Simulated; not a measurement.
Crystal: GeSe.

```xyz
8
Lattice="10.7900 0.0000 0.0000 0.0000 3.8200 0.0000 0.0000 0.0000 4.3800" Properties=species:S:1:pos:R:3 pbc="T T T"
Se    1.5969    0.9550    2.2031
Se    6.9919    0.9550    4.3669
Se    3.7981    2.8650    0.0131
Se    9.1931    2.8650    2.1769
Ge    9.4844    0.9550    0.4643
Ge    4.0894    0.9550    1.7257
Ge    6.7006    2.8650    2.6543
Ge    1.3056    2.8650    3.9157
```

```yaml
Program: an electronic-structure code
Task: relaxation of cell and atoms
Functional: BLYP
Dispersion: D3(BJ)
Potentials_or_basis: built-in PAW
Cutoff: "420 eV (not typed: the program's choice for these potentials)"
k_mesh: 3 × 7 × 6
Occupations: fermi-dirac, width 0.05 eV
Spin: no spin polarisation
```

At the start: volume 22.57 Å³/atom.

**Question.** How do energy, volume and symmetry change on relaxing?

**Answer.** It ends after 9 steps and the volume is 24.29 Å³/atom (+7.6 %); space group Pnma (No. 62, to 0.05 Å).

The path:
```
step  energy change (eV)  largest force (eV/Å)  volume (Å³)
   1              0.0000                0.2843       180.53
   2             -0.2082                0.1191       207.99
   3             -0.3123                0.1402       200.57
   4             -0.3464                0.1570       195.38
   5             -0.3525                0.0758       193.07
   6             -0.3553                0.0784       194.04
   7             -0.3581                0.0073       194.49
   8             -0.3582                0.0029       194.30
   9             -0.3604                0.0026       194.30
```

Final structure:
```
Se Ge
1.0
    11.11613    0.00000    0.00000
     0.00000    3.91231    0.00000
     0.00000    0.00000    4.46771
Se Ge
4 4
Direct
  0.14535 0.25000 0.49270
  0.64535 0.25000 0.00730
  0.35465 0.75000 0.99270
  0.85465 0.75000 0.50730
  0.87531 0.25000 0.12101
  0.37531 0.25000 0.37899
  0.62469 0.75000 0.62101
  0.12469 0.75000 0.87899
```

Caveat: the plane-wave basis is chosen anew once the cell has moved, so the energies of steps on either side of that aren't comparable; the PAW data sets come from PBE, with cores solved anew for the run's functional, which leaves a small shift of forces and pressure.

The BLYP+D3(BJ) cell relaxation behind this (8 atoms in its input) took 81 s of wall time on 4 threads of Intel Xeon at 2.7 GHz, with a peak memory of 0.86 GiB. Launch command: `dft run input.yaml --threads 4 --pin off --max-ram 11264MiB --backend cpu --events-out ev --progress --plain --runs-dir out`. The host was shared with other jobs. The program was a development build.
